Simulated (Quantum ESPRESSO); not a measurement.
HgS under changes of volume

One of the cells (23.549 Å³/atom); the others are scaled copies at fixed shape and fractional positions:

```xyz
6
Lattice="4.1450 0.0000 0.0000 -2.0725 3.5897 0.0000 0.0000 0.0000 9.4960" Properties=species:S:1:pos:R:3 pbc="T T T"
Hg    0.5807    1.0058    0.0000
Hg   -1.4918    2.5838    3.1653
Hg    2.9836    0.0000    6.3307
S     1.0593    1.8347    4.7480
S    -1.0132    1.7550    7.9133
S     2.0265    0.0000    1.5827
```

Measurements of this composition are mostly on another form, of space group No. 152.

```yaml
Program: Quantum ESPRESSO 7.5
Functional: LDA
Potentials_or_basis: GBRV 1.5 LDA
Cutoff: 612 eV
Density_cutoff: 4898 eV
k_mesh: 8 × 8 × 3
Occupations: fermi-dirac, width 0.05 eV
Spin: no spin polarisation
```

```tsv
volume (Å³/atom)	energy over the lowest point (meV/atom)	pressure (GPa)	gap on the mesh (eV)
22.136	8.55	3.2	1.49
22.607	1.80	1.4	1.42
23.078	0.00	-0.2	1.36
23.549	2.59	-1.6	1.30
24.020	9.02	-2.8	1.25
24.491	?	?	?
24.962	31.79	-4.9	1.15
```

**Question.** What does the run at 24.491 Å³/atom give?

**Answer.** Energy over the lowest point 18.89 meV/atom; pressure -3.9 GPa; gap on the mesh 1.20 eV.

Worked out: A Birch-Murnaghan fit of order 3 (a polynomial in V^(-2/3)) to the other rows has its minimum at 23.03 Å³/atom with B0 = V·E''(V) = 74 GPa and B' = 5.0 at fixed shape and positions, which overstates the stiffness. It gives 18.90 meV/atom at 24.491 Å³/atom, against the run's 18.89, and -dE/dV = -3.9 GPa, against -3.9. A straight line through the other rows of the gap, of slope -2.81 eV per unit of ln V, gives 1.20 eV, against the run's 1.20.

Energies are extrapolated to zero smearing.

Caveats: spin-orbit coupling is left out, which moves the levels of the heavy elements; an odd mesh through Γ misses points on the zone boundary, where band edges often lie.

Time and hardware: 7 timed runs behind this (LDA single point; inputs of 6 atoms) needed 43 to 52 s of wall time each (median 50 s), on 2 MPI ranks of Intel Xeon Platinum 8488C (Sapphire Rapids). Launch command: `OMP_NUM_THREADS=1 mpirun -n 2 pw.x -nk 2 -in pw.in > pw.out`. The hosts were shared with other jobs.
